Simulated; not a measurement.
Runs of the program on CsH. The structure is cubic, space group Pm-3m (No. 221). The conventional cell has a = 3.818 Å, b = 3.818 Å, c = 3.818 Å, α = 90.00°, β = 90.00°, γ = 90.00°. Cs (site symmetry m-3m) has 8 H at 3.31 Å as nearest neighbours. H (site symmetry m-3m) is surrounded by 8 Cs at 3.31 Å. The cell comes from a database or a generator and needn't be the stable form of this composition.

| task | level | potentials or basis | spin | cell | k mesh | cutoff (eV) | smearing | atoms under strain | other keys | gap on the mesh (eV) | pressure (GPa) |
| --- | --- | --- | --- | --- | --- | --- | --- | --- | --- | --- | --- |
| elastic constants | r2SCAN | built-in PAW | off | as given | 5 × 5 × 5 | 500 | fixed | relaxed | scf.mixing.algorithm = anderson; scf.mixing.beta = 0.5; … | 3.89 | (a) |
| single point | PBE | built-in PAW | off | atoms moved at random, drawn with an rms of 0.05 Å | 7 × 7 × 7 | 420 | fermi-dirac 0.05 eV | - | - | 3.08 | 0.4 |
| electron localisation function | HSE03 | NC | off | as given | 4 × 4 × 4 | 980 | gaussian 0.05 eV | - | hamiltonian.pseudopotentials = kind nc | (b) | 0.2 |
| projected density of states | PBEsol+D3(BJ)-ATM | built-in PAW | non-collinear, random start, SOC | as given | 7 × 7 × 7 | 420 | fermi-dirac 0.1 eV | - | basis.xc_grid = 3; hamiltonian.dispersion = d3bjatm | 2.89 | -1.7 |
| single point | PBE | built-in PAW | off | as given | 7 × 7 × 7 | 420 | fermi-dirac 0.05 eV | - | - | 3.07 | 0.4 |

Problem. Estimate the missing entries.

Solution. (a) 0.0; (b) 3.41.

Caveats: odd divisions of the mesh miss points on the zone boundary, where band edges often lie, so the gap on the mesh can be too wide (some runs); spin-orbit coupling is left out, which moves the levels of the heavy elements (some runs); the PAW data sets come from PBE, with cores solved anew for the run's functional, which leaves a small shift of forces and pressure (some runs); the thresholds are loose for stress (some runs); the potentials were made for another functional, which shifts forces and pressure (some runs); the starting moments weren't kept (some runs).

A k mesh can miss the band edges, and rows without SOC leave out spin-orbit coupling on Cs.

Timing: 5 timed runs behind this (inputs of 2 atoms) took 0.88 s to 3 min of wall time each (median 14 s), on one thread of Arm Neoverse V2 or Intel Xeon at 2.3 GHz. Of these: PBE single point (2 runs), 0.88 to 6.1 s each; r2SCAN elastic-constant run, 14 s. Launch command of the longest: `dft run input.yaml --threads 1 --pin off --max-ram 2560MiB --backend cpu --events-out ev --progress --plain --runs-dir out`. The times give a sense of scale, and aren't a controlled comparison. The hosts were shared with other jobs. The program was a development build.
